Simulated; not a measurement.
Runs of the program on LaP. Symmetry: Fm-3m, No. 225, cubic system. Conventional cell: a = 6.025 Å, b = 6.025 Å, c = 6.025 Å, α = 90.00°, β = 90.00°, γ = 90.00°. La (site symmetry m-3m) is surrounded by 6 P at 3.01 Å. Around P (site symmetry m-3m) lie 6 La at 3.01 Å.

```csv
task,level,cell,k mesh,cutoff (eV),smearing,points for each segment of the path,q mesh,atoms under strain,mesh quality,gap on the mesh (eV),pressure (GPa),relaxed volume (Å³/atom)
relaxation of cell and atoms,BLYP+D4,relaxed,8 × 8 × 8,420,fermi-dirac 0.05 eV,-,-,-,not flagged,-,0.0,(a)
band structure,HF,as given,4 × 4 × 4,420,fermi-dirac 0.05 eV,4,-,-,coarse,4.81,10.8,-
phonons,LDA,as given,6 × 6 × 6,420,fermi-dirac 0.05 eV,8,2 × 2 × 2,-,not flagged,none,-,-
relaxation of cell and atoms,HF,relaxed,4 × 4 × 4,420,fermi-dirac 0.05 eV,-,-,-,coarse,(c),0.0,30.78
relaxation of cell and atoms,BLYP+D3(BJ),relaxed,8 × 8 × 8,420,fermi-dirac 0.05 eV,-,-,-,not flagged,-,0.0,27.03
single point,PBE,as given,8 × 8 × 8,420,gaussian 0.029 eV,-,-,-,not flagged,-,1.1,-
relaxation of cell and atoms,PBE0,relaxed,4 × 4 × 4,420,fermi-dirac 0.05 eV,-,-,-,coarse,0.77,0.0,(b)
phonons,PBE,as given,6 × 6 × 6,420,fermi-dirac 0.05 eV,8,2 × 2 × 2,-,not flagged,none,-,-
elastic constants,LDA,as given,6 × 6 × 6,420,fermi-dirac 0.05 eV,-,-,relaxed,not flagged,none,-3.2,-
band structure,r2SCAN50,as given,4 × 4 × 4,500,fermi-dirac 0.05 eV,4,-,-,coarse,1.91,(d),-
single point,PBE,as given,8 × 8 × 8,420,gaussian 0.03 eV,-,-,-,not flagged,-,1.1,-
relaxation of cell and atoms,HSE06,relaxed,4 × 4 × 4,420,fermi-dirac 0.05 eV,-,-,-,coarse,-,0.0,27.78
```

Alike in all rows: potentials or basis built-in PAW; no spin polarisation.

**Question.** Estimate the missing entries.

**Answer.** (a) 27.69; (b) 27.83; (c) 5.11; (d) 2.0.

Caveats: some runs use coarse meshes; the PAW data sets come from PBE, with cores solved anew for the run's functional, which leaves a small shift of forces and pressure (some runs); the plane-wave basis is chosen anew once the cell has moved, so the energies of steps on either side of that aren't comparable (some runs); the magnetic or orbital state may not be the lowest (some runs); spin-orbit coupling is left out, which moves the levels of the heavy elements (some runs); the thresholds are loose for stress (some runs); the volume moved by +13 % from the deposited cell, more than functionals usually miss (some runs); the cell is more than 3 GPa from zero pressure, which shifts response properties (some runs).

A k mesh can miss the band edges, and the runs leave out spin-orbit coupling on La.

A gap of «none» marks a metal or a gap under the smearing width.

Time and hardware: 12 timed runs behind this took 0.49 to 99 s of wall time each (median 8.9 s), on 1 to 2 threads of various Intel Xeon processors. Of these: PBE single point (2 runs, 2 atoms), 0.49 to 0.59 s each on 2 threads; BLYP+D4 cell relaxation (2 atoms), 1.8 s on 2 threads; LDA phonon run, 8.7 s on 2 threads; HSE06 cell relaxation (2 atoms), 24 s on 2 threads; HF cell relaxation (2 atoms), 44 s on 2 threads; r2SCAN50 band structure (2 atoms), 99 s on 2 threads. Launch command of the longest: `dft run input.yaml --threads 2 --pin off --max-ram 5632MiB --backend cpu --events-out ev --progress --plain --runs-dir out`. Each time covers all that its run computed. The hosts were shared, and the program was a development build.
